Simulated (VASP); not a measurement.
Here is a VASP 6.6.1 calculation.

INCAR

```
PREC = Accurate
ENCUT = 520
EDIFF = 1E-6
ISMEAR = 0
SIGMA = 0.1
LREAL = F
LASPH = T
NELM = 100
ALGO = Fast
ISIF = 2
LWAVE = F
LCHARG = F
GGA = PS
NBANDS = 38
```

The input KPOINTS:

```
regular mesh
0
Gamma
  6 6 6
```

Contents of POSCAR:

```
RbAsF6
1.0
    3.7174588025      2.1462758403      2.4758804286
   -3.7174588025      2.1462758403      2.4758804286
    0.0000000000     -4.2925516806      2.4758804286
Rb As F
1 1 6
Direct
    0.5000000000      0.5000000000      0.5000000000
    0.0000000000      0.0000000000      0.0000000000
    0.0774148000      0.7120121400      0.7996116400
    0.7996116400      0.0774148000      0.7120121400
    0.2879878600      0.2003883600      0.9225852000
    0.2003883600      0.9225852000      0.2879878600
    0.9225852000      0.2879878600      0.2003883600
    0.7120121400      0.7996116400      0.0774148000
```

Potentials or basis: VASP PAW PBE potentials, release 64 (Rb_sv, As, F).

Command:

```console
$ cat potpaw_PBE.64/Rb_sv/POTCAR potpaw_PBE.64/As/POTCAR potpaw_PBE.64/F/POTCAR > POTCAR
$ mpirun -np 1 vasp_std > vasp.out
```

Estimate the largest force.

0.465 eV/Å.

Predict the band gap on the k mesh.

5.57 eV, direct.

Estimate the pressure.

2.7 GPa.

Forces in eV/Å, atoms in the order of the input:
```
Rb   0.000  0.000  0.000
As   0.000  0.000  0.000
F    0.350  0.109 -0.287
F   -0.269  0.248 -0.287
F    0.081  0.357  0.287
F    0.269 -0.248  0.287
F   -0.350 -0.109  0.287
F   -0.081 -0.357 -0.287
```

Caveat: the PAW data sets were made with another functional, which shifts forces and pressure a little. As with any semilocal functional, this PBEsol gap is likely too small.

Timing: the PBEsol single point behind this (8 atoms in its input) took 4.4 min of wall time on one MPI rank of Intel Xeon Platinum 8375C (Ice Lake). The host was shared, so the time is rough.
